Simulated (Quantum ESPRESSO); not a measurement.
## LaSe under changes of volume

One of the cells (25.606 Å³/atom); the others are scaled copies at fixed shape and fractional positions:

```
La Se
1.0
     3.71358    0.00000    0.00000
     0.00000    3.71358    0.00000
     0.00000    0.00000    3.71358
La Se
1 1
Direct
  0.00000 0.00000 0.00000
  0.50000 0.50000 0.50000
```

The cell comes from a database or a generator and needn't be the stable form of this composition.

- Program: Quantum ESPRESSO 7.5
- Functional: PBE
- Potentials or basis: SSSP 1.3 efficiency PBE
- Cutoff: 748 eV
- Density cutoff: 5987 eV
- k mesh: 7 × 7 × 7
- Occupations: fermi-dirac, width 0.05 eV
- Spin: no spin polarisation

```tsv
volume (Å³/atom)	energy over the lowest point (meV/atom)	pressure (GPa)
24.070	22.48	5.0
24.582	9.74	3.2
25.094	2.43	1.6
25.606	0.00	0.1
26.118	1.93	-1.2
26.631	7.80	-2.4
27.143	?	?
```

What does the run at 27.143 Å³/atom give?

Energy over the lowest point 17.19 meV/atom; pressure -3.4 GPa.

Worked out: A Birch-Murnaghan fit of order 3 (a polynomial in V^(-2/3)) to the other rows has its minimum at 25.63 Å³/atom with B0 = V·E''(V) = 68 GPa and B' = 4.4. It gives 17.18 meV/atom at 27.143 Å³/atom, against the run's 17.19, and -dE/dV = -3.4 GPa, against -3.4.

Energies are extrapolated to zero smearing.

Cost: 7 timed runs behind this (PBE single point; inputs of 2 atoms) took 56 s to 2.2 min of wall time each (median 85 s), on one thread of Arm Neoverse V1. Launch command: `OMP_NUM_THREADS=1 pw.x -in pw.in > pw.out`. The hosts were shared with other jobs, which can slow a run.
